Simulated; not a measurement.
The system is BaMn2Sb2.

```
Ba Sb Mn
1.0
    -2.26515    2.26515    6.47191
     2.26515   -2.26515    6.47191
     2.26515    2.26515   -6.47191
Ba Sb Mn
1 2 2
Direct
  0.00000 0.00000 0.00000
  0.36377 0.36377 0.00000
  0.63623 0.63623 0.00000
  0.25000 0.75000 0.50000
  0.75000 0.25000 0.50000
```

The cell is a database's computed one.

Base run:

```yaml
Program: an electronic-structure code
Functional: LDA
Potentials_or_basis: built-in PAW
Cutoff: 420 eV
Density_cutoff: 1680 eV
k_mesh: 6 × 6 × 6
Occupations: fermi-dirac, width 0.05 eV
Spin: non-collinear spin, ferromagnetic start, spin-orbit coupling
Starting_moments: "[[0.0, 0.0, 0.0], [0.0, 0.0, 0.0], [0.0, 0.0, 0.0], [4.0, 0.0, 0.0], [4.0, 0.0, 0.0]] μB"
```

Its results: band gap on the k mesh none (metal or under the smearing width); pressure -5.3 GPa; net moment 7.50 μB per cell; largest force 0.420 eV/Å.

Question: The run is repeated on the same cell with these changes: functional from LDA to PBEsol; k mesh from 6 × 6 × 6 to 8 × 8 × 8. What comes out?

Answer: Band gap on the k mesh none (metal or under the smearing width); pressure -2.8 GPa; net moment 7.65 μB per cell; largest force 0.142 eV/Å.

Several settings changed at once, so the effect can't be laid on one alone.

Caveats: only a ferromagnetic start was run, and an antiferromagnetic order may lie lower in energy; the PAW data sets come from PBE, with cores solved anew for the run's functional, which leaves a small shift of forces and pressure.

Not every run made on this cell is shown here.

Wall times with 5 atoms in the input: LDA band structure with spin-orbit coupling, 9.5 min; PBEsol band structure with spin-orbit coupling, 18 min. They ran on 2 threads of Intel Xeon at 2.5 GHz (Skylake/Cascade Lake). Launch command: `dft run input.yaml --threads 2 --pin off --max-ram 5632MiB --backend cpu --events-out ev --progress --plain --runs-dir out`. The times give a sense of scale, and aren't a controlled comparison. The hosts were shared with other jobs. The program was a development build.
